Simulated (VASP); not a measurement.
# TiO₂: electron localisation function

TiO₂, P4_2/mnm (no. 136), 6 atoms in the cell. PBE, electron localisation function; PAW potentials Ti_sv, O (PBE set).

## Input

INCAR:
```
PREC     = Accurate       # precision mode
ENCUT    = 750            # plane-wave cutoff, eV
EDIFF    = 1E-7           # SCF threshold, eV
ISMEAR   = 0              # smearing method
SIGMA    = 0.02           # smearing width, eV
LASPH    = T              # aspherical terms in the spheres
LREAL    = F              # projectors in reciprocal space
ALGO     = Normal         # electronic algorithm
NELM     = 120            # most SCF steps
LWAVE    = F              # write WAVECAR
LCHARG   = F              # write CHGCAR
NBANDS   = 33             # bands
GGA      = PE             # functional
LMAXMIX  = 4              # l up to which the mixer works
LELF     = T              # ELF
NPAR     = 1             
```

KPOINTS:
```
Automatic mesh
0
Gamma
  9 9 13
  0 0 0
```

POSCAR:
```
TiO2
1.0
    4.5998373239      0.0000000000      0.0000000000
    0.0000000000      4.5998373239      0.0000000000
    0.0000000000      0.0000000000      2.9592135600
Ti O
2 4
Direct
    0.0000000000      0.0000000000      0.5000000000
    0.5000000000      0.5000000000      0.0000000000
    0.3043213200      0.3043213200      0.5000000000
    0.1956786800      0.8043213200      0.0000000000
    0.8043213200      0.1956786800      0.0000000000
    0.6956786800      0.6956786800      0.5000000000
```

Commands:
```
cat potpaw_PBE.64/Ti_sv/POTCAR potpaw_PBE.64/O/POTCAR > POTCAR
mpirun -np 4 vasp_std > vasp.out
```

## Result

- Largest ELF farther than 0.7 Å from a nucleus: 0.822

ELF midway between the nearest atoms of each pair of elements:

| Atoms | Distance (Å) | ELF |
|---|---|---|
| Ti-O | 1.952 | 0.246 |

ELF along the shortest bond, outside the cores:

| Distance from the first atom (Å) | ELF |
|---|---|
| 0.59 | 0.553 |
| 0.68 | 0.378 |
| 0.78 | 0.267 |
| 0.88 | 0.221 |
| 0.98 | 0.246 |
| 1.07 | 0.408 |
| 1.17 | 0.628 |
| 1.27 | 0.779 |
| 1.37 | 0.821 |

VASP 6.6.1 took 54 s on 4 cores (Intel Xeon 6975P-C (Granite Rapids)), a shared host.
